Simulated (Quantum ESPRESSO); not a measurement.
CdS (Hawleyite):

```
CELL_PARAMETERS angstrom
0.00000 2.91650 2.91650
2.91650 0.00000 2.91650
2.91650 2.91650 0.00000
ATOMIC_POSITIONS crystal
Cd 0.00000 0.00000 0.00000
S 0.75000 0.75000 0.75000
```

Base run:

* Program: Quantum ESPRESSO 7.5
* Functional: PBEsol
* Potentials or basis: PseudoDojo 0.4.1 SR PBEsol standard
* Cutoff: 1388 eV
* Density cutoff: 5551 eV
* k mesh: 10 × 10 × 10
* Occupations: fixed
* Spin: no spin polarisation

Its results: band gap on the k mesh, mean-field level 1.00 eV, direct.

Problem. The run is repeated on the same cell with these changes: functional from PBEsol to PBE; potentials or basis from PseudoDojo 0.4.1 SR PBEsol standard to PseudoDojo 0.4.1 SR PBE standard. What comes out?

Solution. Band gap on the k mesh, mean-field level 1.15 eV, direct.

Run times: of two timed runs behind this (inputs of 2 atoms), the shorter took 2 min of wall time and the longer 8 min, on one thread of Arm Neoverse N1 or Intel Xeon 6975P-C (Granite Rapids). The hosts were shared, so the times are rough.
